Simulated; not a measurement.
# Pd: pressure against volume

Pd, P6_3/mmc, a = 2.777 Å, c = 4.621 Å. This isn't the element's structure at ambient conditions. The program: PBE, PAW, 420 eV, Γ-centred 18×18×10 mesh on 2 atoms, Gaussian smearing 0.10 eV; collinear spin, largest moment 0.4 μB. Shape and atoms are relaxed at each volume; pressure is positive in compression.

| V (Å³/atom) | P (GPa) |
| --- | --- |
| 13.576 | ? |
| 14.038 | 19.92 |
| 14.501 | 12.00 |
| 14.964 | 5.43 |
| 15.427 | -0.01 |
| 15.890 | -4.49 |
| 16.352 | -8.17 |
| 16.970 | -12.05 |

Question: Take V0 = 15.427 Å³/atom, count pressures from its P0 = -0.01 GPa, fit the third-order Birch–Murnaghan form to the other rows, and predict the missing pressure.

Answer: With the Eulerian strain f = ½[(V0/V)^(2/3) − 1] and y = (P − P0)/[3f(1 + 2f)^(5/2)], the form is the line y = B0 + 1.5 B0 (B0′ − 4) f. Rows (f, y): 0.03246, 174.9; 0.02107, 171.4; 0.01026, 168.0; -0.00976, 160.7; -0.01904, 157.4; -0.03079, 152.8. Means f = 0.0007000, y = 164.20; Σ(Δf)² = 0.003006, ΣΔfΔy = 1.053; the slope is their ratio. y = 164.0 + 350.2 f GPa, so B0 = 164.0 GPa and B0′ = 4 + 2 × (350.2)/(3 × 164.0) = 5.42. At V = 13.576, f = 0.04447, y = 179.57 and P = 29.63 GPa. The run gave 29.46 GPa, so the fit is 0.17 GPa too high, a small miss on the scale of the series. Note that the largest moment runs from 0.00 to 0.40 μB along the series.

The largest moment runs from 0.00 to 0.40 μB along the series, so B0 and B0′ hold the change of the moment too.

Wall times with 2 atoms in the input, where recorded: PBE fixed-volume relaxation (7 runs), 56 s to 2.7 min each; PBE cell relaxation, 2.1 min. They ran on one thread of Arm Neoverse N1. Launch command: `dft run input.yaml --threads 1 --pin off --max-ram 2560MiB --backend cpu --events-out ev --progress --plain --runs-dir out`. This isn't a like-for-like benchmark. The hosts were shared, so the times are rough. The program was a development build.
